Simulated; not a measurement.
## Field gradients of HgF2 with an F vacancy from run to run

Cell of run 1: a supercell of HgF2 (fluorite type, Fm-3m) built from a computed structure from the Materials Project (it need not be an observed phase), with all atoms left at the host's positions.

Space group F-43m (No. 216); a = 11.1127 Å.

| site | Wyckoff | site symmetry | x | y | z |
| --- | --- | --- | --- | --- | --- |
| Hg1 | 16e | .3m | 0.3750 | 0.1250 | 0.3750 |
| Hg4 | 16e | .3m | 0.8750 | 0.8750 | 0.6250 |
| F9 | 24f | 2.mm | 0.0000 | 0.7500 | 0.0000 |
| F15 | 4c | -43m | 0.2500 | 0.2500 | 0.2500 |
| F16 | 4a | -43m | 0.5000 | 0.0000 | 0.5000 |
| F17 | 24g | 2.mm | 0.7500 | 0.0000 | 0.7500 |
| F23 | 4b | -43m | 0.0000 | 0.5000 | 0.0000 |

One atom of each set is listed; the run and its k-mesh use a cell of 23 atoms with edges of 7.86, 7.86, 7.86 Å.

Relaxed positions (PBE, cell held):

Hg1 (0.3757, 0.1243, 0.3757)
Hg4 (0.8779, 0.8779, 0.6221)
F9 (0.0000, 0.7512, 0.0000)
F15 (0.2500, 0.2500, 0.2500)
F16 (0.5000, 0.0000, 0.5000)
F17 (0.7500, 0.9856, 0.7500)
F23 (0.0000, 0.5000, 0.0000)

All runs are DFT with the program (plane waves and PAW, scalar-relativistic unless spin–orbit coupling is named, Γ-centred meshes, Fermi–Dirac smearing where given) in this cell, at cell charge +1.

Run 1: PBE, atoms at the host's positions; 420 eV, 3×3×3 k-points, smearing 0.01 eV.
Run 2: PBE, atoms relaxed; 420 eV, 3×3×3 k-points, smearing 0.01 eV.
Run 3: r2SCAN, at the relaxed atoms; 500 eV, 3×3×3 k-points, smearing 0.01 eV.

| run | Hg1 V_zz (η) | Hg4 V_zz (η) | F9 V_zz (η) | F17 V_zz (η) |
| --- | --- | --- | --- | --- |
| 1 | -0.58 (0.00) | 11.20 (0.00) | 1.35 (0.06) | -2.14 (0.94) |
| 2 | -0.75 (0.00) | 8.57 (0.00) | 0.77 (0.81) | -3.56 (0.39) |
| 3 | ? | ? | ? | ? |

V_zz in 10²¹ V/m²; 4 of the 7 sets of like atoms are followed.

(1) Estimate the row of run 3.

Results:

(1) Hg1: -0.98 (0.00); Hg4: 9.89 (0.00); F9: 0.75 (0.82); F17: -3.43 (0.27). It lies nearest to run 2, from whose tensors on these sites it differs by 1.32 at most (largest principal value of the difference, on Hg4). Taken one at a time, the positions of the atoms (as given or relaxed) move the tensors on these sites by up to 2.63 (largest principal value of the change, on Hg4), the functional (r2SCAN with its higher cutoff) by 1.32 (Hg4). On some sites the largest principal value moves to another axis from run to run, and the sign of V_zz can flip with it. On F17 V_xx and V_yy change places between runs (or their axes turn by over 50°), so η hides a larger change.

The defect repeats with the cell of 23 atoms, so it feels its images: sites between two images don't show the values beside a lone defect, and zeros or small values of η there can come from the images' arrangement. A uniform background compensates the cell's charge. Leaving out spin–orbit coupling shifts gradients on Hg by a few per cent in wide-gap crystals, and can shift them far more where the calculated gap is small or absent, as here. Leaving out spin–orbit coupling shifts gradients on Hg by a few per cent, and by more where contributions nearly cancel. In runs 1, 2 the gap is small for the k-mesh or the smearing, and small gradients can still move by 0.1 × 10²¹ V/m² or more. In run 1 the atoms aren't at the calculated equilibrium (largest force 0.72 eV/Å).

Time and hardware: 3 timed runs behind this (inputs of 23 atoms) took 23 to 52 s of wall time each, on one thread of Intel Xeon Platinum 8488C (Sapphire Rapids). Launch command: `dft run input.yaml --threads 1 --pin off --max-ram 3072MiB --backend cpu --events-out ev --progress --plain --runs-dir out`. The machines were shared, and the program was a development build.
